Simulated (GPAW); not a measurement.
The system is ZrPbO3.

```
Pb Zr O
1.0
     4.13400    0.00000    0.00000
     0.00000    2.94500    2.94850
     0.00000   -2.94500    2.94850
Pb Zr O
1 1 3
Cartesian
  0.0000 0.0000 0.0000
  2.0670 0.0000 3.1313
  0.0000 0.0000 3.0664
  2.0670 -1.4136 1.6394
  2.0670 1.4136 1.6394
```

Base run:

| Quantity | Value |
| --- | --- |
| Program | GPAW 26.7.0 |
| Functional | TB-mBJ |
| Potentials or basis | GPAW PAW data sets for LDA (gpaw-data 1.2.1) |
| Cutoff | 800 eV |
| Basis | pw |
| k mesh | 4 × 4 × 4 |
| Occupations | fermi-dirac, width 0.05 eV |
| Spin | no spin polarisation |

Its results: band gap on the k mesh 3.45 eV, direct.

Q: The run is repeated on the same cell with these changes: functional from TB-mBJ to r2SCAN; potentials or basis from GPAW PAW data sets for LDA (gpaw-data 1.2.1) to GPAW PAW data sets (gpaw-data 1.2.1). What comes out?

A: Band gap on the k mesh 2.79 eV, direct.

Caveats: spin-orbit coupling is left out, which as a rule narrows the gap of such compounds by several tenths of an eV; a model potential gives levels but no total energy (some runs).

Wall times with 5 atoms in the input: TB-mBJ single point, 4.8 min; r2SCAN band structure, 9.2 min. They ran on one thread of Arm Neoverse V2. The times give a sense of scale, and aren't a controlled comparison. The hosts were shared with other jobs, which can slow a run.
